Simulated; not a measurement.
# MnS: band structure with r2SCAN

The system is MnS.

```
Mn S
1.0
     0.00000    2.47346    2.47346
     2.47346    0.00000    2.47346
     2.47346    2.47346    0.00000
Mn S
1 1
Direct
  0.00000 0.00000 0.00000
  0.75000 0.75000 0.75000
```

The cell is a database's computed one.

- Program: an electronic-structure code
- Task: band structure
- Functional: r2SCAN
- Potentials or basis: built-in PAW
- Cutoff: 500 eV (not typed: the program's choice for these potentials)
- k mesh: 9 × 9 × 9
- Occupations: fermi-dirac, width 0.05 eV
- Spin: collinear spin, ferromagnetic start
- Starting moments: [4.0, 0.0] μB
- Path: [["G", "X", "W", "K", "G", "L", "U", "W", "L", "K"], ["U", "X"]]
- Points for each segment of the path: 14

```yaml
Pressure: 33.4 GPa
Band_gap_on_the_k_mesh: none (metal or under the smearing width)
Net_moment: 3.69 μB per cell
Absolute_moment: 3.70 μB per cell
Site_moments: Mn +3.14; S +0.03 μB
```

Levels at the corners of the path, in eV from the Fermi level:
Spin up:
| point | band 9 | band 10 | band 11 | band 12 | band 13 | band 14 | band 15 | band 16 | band 17 |
| --- | --- | --- | --- | --- | --- | --- | --- | --- | --- |
| Γ | -3.64 | -3.64 | 2.01 | 2.01 | 2.01 | 3.42 | 7.03 | 7.03 | 7.03 |
| X | -3.73 | -3.12 | -2.66 | -2.00 | -2.00 | 4.24 | 5.59 | 12.64 | 13.83 |
| W | -3.88 | -3.54 | -2.97 | -2.05 | -1.20 | 6.22 | 8.61 | 8.79 | 8.87 |
| K | -3.98 | -3.36 | -2.71 | -1.84 | -1.19 | 4.93 | 7.57 | 10.32 | 10.94 |
| Γ | -3.64 | -3.64 | 2.01 | 2.01 | 2.01 | 3.42 | 7.03 | 7.03 | 7.03 |
| L | -3.35 | -3.35 | -2.77 | 0.15 | 0.15 | 4.80 | 7.61 | 7.61 | 9.68 |
| U | -3.98 | -3.36 | -2.71 | -1.84 | -1.19 | 4.93 | 7.57 | 10.32 | 10.94 |
| W | -3.88 | -3.54 | -2.97 | -2.05 | -1.20 | 6.22 | 8.61 | 8.79 | 8.87 |
| L | -3.35 | -3.35 | -2.77 | 0.15 | 0.15 | 4.80 | 7.61 | 7.61 | 9.68 |
| K | -3.98 | -3.36 | -2.71 | -1.84 | -1.19 | 4.93 | 7.57 | 10.32 | 10.94 |
| U | -3.98 | -3.36 | -2.71 | -1.84 | -1.19 | 4.93 | 7.57 | 10.32 | 10.94 |
| X | -3.73 | -3.12 | -2.66 | -2.00 | -2.00 | 4.24 | 5.59 | 12.64 | 13.83 |
Spin down:
| point | band 7 | band 8 | band 9 | band 10 | band 11 | band 12 |
| --- | --- | --- | --- | --- | --- | --- |
| Γ | -4.98 | -4.98 | 0.77 | 0.77 | 3.98 | 4.66 |
| X | -4.60 | -4.60 | -1.35 | 1.02 | 1.35 | 1.35 |
| W | -5.87 | -4.84 | -1.22 | 0.15 | 1.61 | 1.76 |
| K | -5.65 | -4.59 | -1.06 | 0.75 | 0.81 | 2.28 |
| Γ | -4.98 | -4.98 | 0.77 | 0.77 | 3.98 | 4.66 |
| L | -4.70 | -4.70 | 0.71 | 1.01 | 1.01 | 2.75 |
| U | -5.65 | -4.59 | -1.06 | 0.75 | 0.81 | 2.28 |
| W | -5.87 | -4.84 | -1.22 | 0.15 | 1.61 | 1.76 |
| L | -4.70 | -4.70 | 0.71 | 1.01 | 1.01 | 2.75 |
| K | -5.65 | -4.59 | -1.06 | 0.75 | 0.81 | 2.28 |
| U | -5.65 | -4.59 | -1.06 | 0.75 | 0.81 | 2.28 |
| X | -4.60 | -4.60 | -1.35 | 1.02 | 1.35 | 1.35 |

Run time: 12 s on 2 threads of AMD EPYC 7B13 (Zen 3), with other jobs on the host, peak memory 0.48 GiB.

Caveat: the magnetic or orbital state may not be the lowest; the pressure on the cell as given is tens of GPa; a cell with one magnetic atom can't hold antiferromagnetic order, which such compounds often take; semilocal functionals often make such compounds metallic where correlation or magnetic order opens a gap, which also shifts bond lengths; the PAW data sets come from PBE, with cores solved anew for the run's functional, which leaves a small shift of forces and pressure. With open d or f shells a metallic result of r2SCAN can be an artefact of self-interaction; +U or a hybrid may open a gap.
